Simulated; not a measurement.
Relax this structure to zero stress and force, keeping its symmetry:

```
Sc Cu S
1.0
     3.75386    0.00000    0.00000
    -1.87693    3.25094    0.00000
     0.00000    0.00000    6.01668
Sc Cu S
1 1 2
Direct
  0.00000 0.00000 0.00258
  0.33333 0.66667 0.40011
  0.33333 0.66667 0.77901
  0.66667 0.33333 0.26111
```

These are results of an electronic-structure code, DFT LDA, scalar-relativistic, plane waves, PAW, not measurements.

Cutoff 420 eV; k points 9×9×6 on the computed 4-atom cell (Γ-centred); Gaussian smearing, width 0.02 eV; no spin polarisation.

Q: What does it relax to?

A: The volume drops by 1.40 Å³/atom to 16.96 Å³/atom, and the energy falls by 33.2 meV/atom. Final structure:
Space group P3m1 (No. 156). a = 3.662 Å, b = 3.662 Å, c = 5.841 Å, α = 90.00°, β = 90.00°, γ = 120.00°
| atom | site | symmetry | x | y | z |
| --- | --- | --- | --- | --- | --- |
| Sc | 1a | 3m. | 0.0000 | 0.0000 | 0.0056 |
| Cu | 1b | 3m. | 0.3333 | 0.6667 | 0.3954 |
| S | 1b | 3m. | 0.3333 | 0.6667 | 0.7755 |
| S | 1c | 3m. | 0.6667 | 0.3333 | 0.2663 |

Cost: 1 run of about 2.2 core-minutes, on Arm Neoverse V1 (shared hosts).